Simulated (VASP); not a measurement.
Runs of VASP 6.6.1 on PtS. Symmetry: P4_2/mmc, No. 131, tetragonal system. The conventional cell has a = 3.494 Å, b = 3.494 Å, c = 6.116 Å, α = 90.00°, β = 90.00°, γ = 90.00°. Pt (site symmetry mmm) has 4 S at 2.32 Å as nearest neighbours. S (site symmetry -4m2) has 4 Pt at 2.32 Å as nearest neighbours. The cell comes from a database or a generator and needn't be the stable form of this composition.

```tsv
level	potentials or basis	gap on the mesh (eV)	pressure (GPa)
TB-mBJ	VASP PAW PBE potentials, release 64 (Pt, S)	(b)	-
LDA	VASP PAW LDA potentials, release 64 (Pt, S)	0.31	-5.8
PBEsol	VASP PAW PBE potentials, release 64 (Pt, S)	0.36	-3.1
r2SCAN	VASP PAW PBE potentials, release 64 (Pt, S)	(a)	-0.1
```

Alike in all rows: task band structure; no spin polarisation; cell as given; k mesh 8 × 8 × 6; cutoff (eV) 520; smearing gaussian 0.02 eV.

Q: Estimate the missing entries.

A: (a) 0.69; (b) 0.79.

Caveats: spin-orbit coupling is left out, which moves the levels of the heavy elements; the PAW data sets were made with another functional, which shifts forces and pressure a little (some runs).

A k mesh can miss the band edges, and the runs leave out spin-orbit coupling on Pt.

Wall time of the runs with 4 atoms in the input: LDA band structure, 59 s; PBEsol band structure, 60 s; TB-mBJ band structure, 3.2 min; r2SCAN band structure, 4.6 min. They ran on one MPI rank of Intel Xeon 6975P-C (Granite Rapids). Launch command: `mpirun -np 1 vasp_std > vasp.out`. Each time covers all that its run computed. The hosts were shared with other jobs.
